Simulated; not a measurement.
Input and command of a plane-wave DFT calculation:

```yaml
crystal:
  lattice:
    - [0.0, 3.4543755234, 3.4543755234]
    - [3.4543755234, 0.0, 3.4543755234]
    - [3.4543755234, 3.4543755234, 0.0]
  atoms:
    - { symbol: Hf, position: [0.5, 0.5, 0.5] }
    - { symbol: Hf, position: [0.75, 0.75, 0.75] }
    - { symbol: Co, position: [0.125, 0.125, 0.125], spin: 3.0 }
    - { symbol: Co, position: [0.625, 0.125, 0.125], spin: 3.0 }
    - { symbol: Co, position: [0.125, 0.125, 0.625], spin: 3.0 }
    - { symbol: Co, position: [0.125, 0.625, 0.125], spin: 3.0 }
basis:
  ecutwfc: 500
kpoints:
  mp_grid: { grid: [4, 4, 4] }
hamiltonian:
  xc: r2scan
scf:
  occupations: { method: gaussian, width: 0.1 }
  lower_state_search: "off"
output:
  forces: true
  stress: true
  eigenvalues: true
  populations: true
magnetization:
  spin_polarized: true
```

```bash
dft run input.yaml --threads 1 --pin off --max-ram 2560MiB --backend cpu --events-out ev --progress --plain --runs-dir out
```

Processor: Arm Neoverse V1, 1 thread, on a host shared with other jobs.

Question: Estimate time, memory and problem size.

Answer: About 40 s on 1 thread of Arm Neoverse V1 (shared host), peak memory 0.64 GiB. It solves 80 bands at 8 k points (the mesh reduced by symmetry) with about 2085 plane waves, in 22 SCF iterations.
